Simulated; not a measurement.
The system is EuO.

```
Eu O
1.0
     0.00000    2.57195    2.57195
     2.57195    0.00000    2.57195
     2.57195    2.57195    0.00000
Eu O
1 1
Direct
  0.00000 0.00000 0.00000
  0.50000 0.50000 0.50000
```

- Program: an electronic-structure code
- Task: relaxation of cell and atoms
- Functional: PBEsol
- Dispersion: D3(BJ)
- Potentials or basis: built-in PAW
- Cutoff: 420 eV (not typed: the program's choice for these potentials)
- k mesh: 9 × 9 × 9
- Occupations: fermi-dirac, width 0.05 eV
- Spin: collinear spin, ferromagnetic start
- Starting moments: [7.0, 0.0] μB

At the start: volume 17.01 Å³/atom.

Problem. Where does the relaxation end?

Solution. It ends after 7 steps and the volume is 14.84 Å³/atom (-12.8 %); space group Fm-3m (No. 225, to 0.05 Å); moment 6.85 μB per cell.

Step by step:
| step | energy change (eV) | largest force (eV/Å) | volume (Å³) |
| --- | --- | --- | --- |
| 1 | 0.0000 | 0.0000 | 34.03 |
| 2 | -0.1894 | 0.0000 | 29.29 |
| 3 | -0.1902 | 0.0000 | 29.90 |
| 4 | -0.1908 | 0.0000 | 29.77 |
| 5 | -0.1835 | 0.0000 | 29.77 |
| 6 | -0.1840 | 0.0000 | 29.67 |
| 7 | -0.1839 | 0.0000 | 29.67 |

Final structure:
```cif
data_structure
_symmetry_space_group_name_H-M 'P 1'
_symmetry_Int_Tables_number 1
_cell_length_a 3.4750
_cell_length_b 3.4750
_cell_length_c 3.4750
_cell_angle_alpha 60.000
_cell_angle_beta 60.000
_cell_angle_gamma 60.000
_cell_volume 29.67
loop_
_atom_site_label
_atom_site_type_symbol
_atom_site_fract_x
_atom_site_fract_y
_atom_site_fract_z
_atom_site_occupancy
Eu1 Eu 0.00000 0.00000 0.00000 1
O1 O 0.50000 0.50000 0.50000 1
```

Caveat: the plane-wave basis is chosen anew once the cell has moved, so the energies of steps on either side of that aren't comparable; the pressure holds a Pulay correction of +0.5 GPa for the finite cutoff; the volume moved by -13 % from the deposited cell, more than functionals usually miss; a cell with one magnetic atom can't hold antiferromagnetic order, which such compounds often take; without U or exact exchange the f levels are misplaced, which can close gaps and shift moments and volumes; the PAW data sets come from PBE, with cores solved anew for the run's functional, which leaves a small shift of forces and pressure.

Run time: the PBEsol+D3(BJ) cell relaxation behind this (2 atoms in its input) took 16 s on 2 threads of Arm Neoverse N1, with a peak memory of 0.33 GiB. Launch command: `dft run input.yaml --threads 2 --pin off --max-ram 5632MiB --backend cpu --events-out ev --progress --plain --runs-dir out`. The host was shared, so the time is rough. The program was a development build.
